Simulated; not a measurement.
## SrAs2Pd2: band structure with r2SCAN

The system is SrAs2Pd2.

```
Pd Sr As
1.0
    -2.19903    2.19903    5.15455
     2.19903   -2.19903    5.15455
     2.19903    2.19903   -5.15455
Pd Sr As
2 1 2
Direct
  0.25000 0.75000 0.50000
  0.75000 0.25000 0.50000
  0.00000 0.00000 0.00000
  0.37621 0.37621 0.00000
  0.62379 0.62379 0.00000
```

The cell is a database's computed one.

| Item | Value |
| --- | --- |
| Program | unnamed code |
| Task | band structure |
| Functional | r2SCAN |
| Potentials or basis | built-in PAW |
| Cutoff | 500 eV (not typed: the program's choice for these potentials) |
| k mesh | 9 × 9 × 9 |
| Occupations | fermi-dirac, width 0.05 eV |
| Spin | no spin polarisation |
| Path | [["G", "X", "Y", "S", "G", "Z", "S1", "N", "P", "Y1", "Z"], ["X", "P"]] |
| Points for each segment of the path | 14 |

```yaml
Pressure: -0.2 GPa
Largest_force: 0.022 eV/Å
Band_gap_on_the_k_mesh: none (metal or under the smearing width)
```

Forces on the atoms (eV/Å):
```
Pd   0.000  0.000  0.000
Pd   0.000  0.000  0.000
Sr   0.000  0.000  0.000
As   0.000  0.000  0.022
As   0.000  0.000 -0.022
```

Levels at the corners of the path, in eV from the Fermi level:
```csv
point,band 36,band 37,band 38,band 39,band 40,band 41
Γ,-1.42,-1.41,0.52,0.52,1.07,2.42
X,-1.98,-1.24,-1.13,-0.86,1.07,4.32
Y,-1.75,-1.11,-0.85,-0.84,1.23,4.52
S,-0.77,-0.59,-0.47,1.63,2.63,3.03
Γ,-1.42,-1.41,0.52,0.52,1.07,2.42
Z,-1.41,-0.04,0.82,1.60,2.42,2.42
S1,-0.77,-0.59,-0.47,1.63,2.63,3.03
N,-1.91,-0.54,0.51,1.34,1.48,3.06
P,-1.72,-1.72,-0.91,-0.91,0.81,5.04
Y1,-1.75,-1.11,-0.85,-0.84,1.23,4.52
Z,-1.41,-0.04,0.82,1.60,2.42,2.42
X,-1.98,-1.24,-1.13,-0.86,1.07,4.32
P,-1.72,-1.72,-0.91,-0.91,0.81,5.04
```

It took 12 s on 2 threads of AMD EPYC 9R45 96-Core Processor (Zen 5), with other jobs on the host, peak memory 1 GiB.

Caveat: the PAW data sets come from PBE, with cores solved anew for the run's functional, which leaves a small shift of forces and pressure.
